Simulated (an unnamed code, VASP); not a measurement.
Given: the input of a run of the unnamed code on Cu.

The input input.yaml:

```yaml
crystal:
  lattice:
    - [-1.4710905692, 1.4710905692, 1.4030702911]
    - [1.4710905692, -1.4710905692, 1.4030702911]
    - [1.4710905692, 1.4710905692, -1.4030702911]
  atoms:
    - { symbol: Cu, position: [0.0, 0.0, 0.0] }
hamiltonian:
  xc: lda
  pseudopotentials: { kind: paw }
kpoints:
  mp_grid: { grid: [13, 13, 13] }
scf:
  occupations: { method: fermi_dirac, width: 0.05 }
output:
  forces: true
  stress: true
  eigenvalues: true
```

Potentials or basis: unnamed-code PAW.

Command:

```console
$ dft run input.yaml --threads 2 --pin off --max-ram 5632MiB --backend cpu --events-out ev --progress --plain --runs-dir out
```

Problem. Translate it to VASP 6.6.1. Potentials there: VASP PAW LDA potentials, release 64 (Cu).

Solution. As run (the cutoff follows the program's own potentials):

File INCAR:

```
PREC = Accurate
ENCUT = 520
EDIFF = 1E-6
ISMEAR = -1
SIGMA = 0.05
LREAL = F
LASPH = T
NELM = 60
ALGO = Normal
ISIF = 2
LWAVE = F
LCHARG = F
GGA = CA
NBANDS = 12
```

The input KPOINTS:

```
Automatic mesh
0
Gamma
  13 13 13
```

File POSCAR:

```
Cu
1.0
   -1.4710905692      1.4710905692      1.4030702911
    1.4710905692     -1.4710905692      1.4030702911
    1.4710905692      1.4710905692     -1.4030702911
Cu
1
Direct
    0.0000000000      0.0000000000      0.0000000000
```

Potentials or basis: VASP PAW LDA potentials, release 64 (Cu).

Run with:

```bash
$ cat potpaw_LDA.64/Cu/POTCAR > POTCAR
$ mpirun -np 1 vasp_std > vasp.out
```

Both were run:

|  | VASP | unnamed code | unnamed code less VASP |
| --- | --- | --- | --- |
| gap on the k mesh at the Fermi level (eV) | none | none | - |
| pressure (GPa) | -14.2 | -15.0 | -0.81 |
| largest component of the traceless stress (GPa) | 0.52 | 0.50 | -0.015 |

A gap of «none» marks a metal or a gap that the smearing closes. The two sets of potentials don't hold the same shells in valence.

Caveats: the PAW data sets come from PBE, with cores solved anew for the run's functional, which leaves a small shift of forces and pressure (unnamed code).

Cost of the runs:

|  | unnamed code | VASP |
| --- | --- | --- |
| wall time | 1.1 s | not given |
| run on | 2 threads | 1 core |
| processor | Arm Neoverse V2 | Intel Xeon Platinum 8488C (Sapphire Rapids) |
| launch command | `dft run input.yaml --threads 2 --pin off --max-ram 5632MiB --backend cpu --events-out ev --progress --plain --runs-dir out` | `mpirun -np 1 vasp_std > vasp.out` |

Each time is that of a single run on a shared host, so it is rough. A run may also have computed things that aren't shown. The unnamed code was a development build. These times show the scale of the cost.
